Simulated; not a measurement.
# Equilibrium volume of Sr by functional

```cif
data_structure
_symmetry_space_group_name_H-M 'Im-3m'
_symmetry_Int_Tables_number 229
_cell_length_a 4.8044
_cell_length_b 4.8044
_cell_length_c 4.8044
_cell_angle_alpha 90.000
_cell_angle_beta 90.000
_cell_angle_gamma 90.000
_cell_volume 110.90
loop_
_atom_site_label
_atom_site_type_symbol
_atom_site_symmetry_multiplicity
_atom_site_Wyckoff_symbol
_atom_site_fract_x
_atom_site_fract_y
_atom_site_fract_z
_atom_site_occupancy
Sr1 Sr 2 a 0.00000 0.00000 0.00000 1
```

The runs use the primitive cell with vectors (-2.402, 2.402, 2.402), (2.402, -2.402, 2.402), (2.402, 2.402, -2.402) Å, to which the k mesh refers.

Symmetry: Im-3m, No. 229, cubic system. The conventional cell has a = 4.804 Å, b = 4.804 Å, c = 4.804 Å, α = 90.00°, β = 90.00°, γ = 90.00°. Sr (site symmetry m-3m) is surrounded by 8 Sr at 4.16 Å.

The cell is the one relaxed in the Materials Project (mp-95), not relaxed further here; entries there can be hypothetical.

All-electron LAPW, scalar-relativistic.

Settings: a Γ-centred 10×10×10 k mesh, Fermi–Dirac smearing of 0.05 eV, basis error target 0.5 meV/atom, no spin polarisation.

With r²SCAN, a Birch–Murnaghan fit over five volumes gives V0 = 55.75 Å³/atom, B0 = 10.6 GPa and B0′ = 4.08. At the listed cell (55.45 Å³/atom) the functionals give these pressures:

```
functional  P (GPa)
    r²SCAN     0.06
       LDA    -1.64
    PBEsol    -0.91
       PBE    -0.32
```

Taking the stiffness at this cell, B = B0 + B0′P = 10.8 GPa, to hold for all functionals, estimate each one's zero-pressure volume for this shape.

Murnaghan's form from the cell, V0 = V (1 − B0′P/B)^(−1/B0′), gives PBEsol 51.57, PBE 53.93 Å³/atom, against 55.75 for r²SCAN; in length, PBEsol -2.6 %, PBE -1.1 % from r²SCAN. Each functional's own stiffness differs, by 20 to 30 % at times, and the shifts of volume are uncertain by as much. LDA lies too far from zero pressure for this estimate.

Timing: 8 timed runs behind this took 1.6 to 7 s of wall time each (median 3.9 s), on one thread of Arm Neoverse V1 (where recorded). Launch command: `dft run input.yaml --threads 1 --pin off --max-ram 2048MiB --backend cpu --events-out ev --progress --plain --runs-dir out`. Some hosts were shared, so the times are rough. The program was a development build.
